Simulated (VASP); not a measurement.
## A VASP 6.6.1 single-point calculation on LiHF2

INCAR

```
NELM = 120
ISMEAR = -1
ISIF = 2
SIGMA = 0.02
NBANDS = 17
ISYM = 3
PREC = Accurate
LREAL = .FALSE.
IBRION = -1
EDIFF = 1E-7
LCHARG = .FALSE.
LASPH = .TRUE.
ALGO = VeryFast
ENCUT = 520
GGA = PE
NSW = 0
LWAVE = .FALSE.
```

KPOINTS

```
KPOINTS created by Atomic Simulation Environment
0
Gamma
10 10 6
0 0 0
```

POSCAR

```
Li H  F
 1.0000000000000000
     2.4615909196999999   -1.4284334511000001   -0.2500971740000000
     2.4615909196999999    1.4284334511000001   -0.2500971740000000
    -2.8490365447000001    0.0000000000000000    4.5594951999999997
 Li  H   F
   1   1   2
Cartesian
  0.0000000000000000  0.0000000000000000  0.0000000000000000
 -1.4245182723499998  0.0000000000000000  2.2797475999999999
 -1.3091998130710529  0.0000000000000000  3.3936635646604252
  3.3833451077710519 -0.0000000000000000  0.6656372873395755
```

The recommended PBE PAW datasets give the neutral cell 18 valence electrons.

Command

```
mpirun -np 1 vasp_std
```

OSZICAR

```
N       E                     dE             d eps       ncg     rms          rms(c)
RMM:   1     0.162326198926E+03    0.16233E+03   -0.65194E+03  2924   0.828E+02
RMM:   2     0.368263023278E+02   -0.12550E+03   -0.15266E+03  2924   0.220E+02
RMM:   3    -0.118546815422E+02   -0.48681E+02   -0.32569E+02  2924   0.115E+02
RMM:   4    -0.181194994328E+02   -0.62648E+01   -0.43607E+01  2924   0.489E+01
RMM:   5    -0.189152016342E+02   -0.79570E+00   -0.71969E+00  2924   0.197E+01
RMM:   6    -0.191005630415E+02   -0.18536E+00   -0.26375E+00  2924   0.112E+01
RMM:   7    -0.192177667676E+02   -0.11720E+00   -0.14371E+00  2924   0.704E+00
RMM:   8    -0.188330289139E+02    0.38474E+00   -0.61541E+00  2924   0.750E+00
RMM:   9    -0.190500105439E+02   -0.21698E+00   -0.12260E+00  9781   0.416E+00
RMM:  10    -0.191045050489E+02   -0.54495E-01   -0.45380E-01 10651   0.243E+00
RMM:  11    -0.191271982159E+02   -0.22693E-01   -0.15893E-01 10638   0.155E+00
RMM:  12    -0.191367781690E+02   -0.95800E-02   -0.62699E-02 10558   0.105E+00
```

Standard output (part)

```
POSCAR found type information on POSCAR LiH F
 POSCAR found :  3 types and       4 ions
 LDA part: xc-table for (Slater+PW92), standard interpolation
 POSCAR, INCAR and KPOINTS ok, starting setup
 WAVECAR not read
 entering main loop
|                     _     ____    _    _    _____     _                     |
|                    | |   | |_) | | |  | | | |  __    | |                    |
|                    |_|   |  _ <  | |  | | | | |_ |   |_|                    |
|                     _    | |_) | | |__| | | |__| |    _                     |
|     internal error in CHECK_FULL_KPOINTS: KPOINTS_FULL not properly         |
|     initialised                                                             |
|     If you are not a developer, you should not encounter this problem.      |
|     Please submit a bug report.                                             |
```

VASP stopped with an error.

The run took about 39 s on one core of a shared host (Intel Xeon Platinum 8488C) and held 0.19 GiB at most.
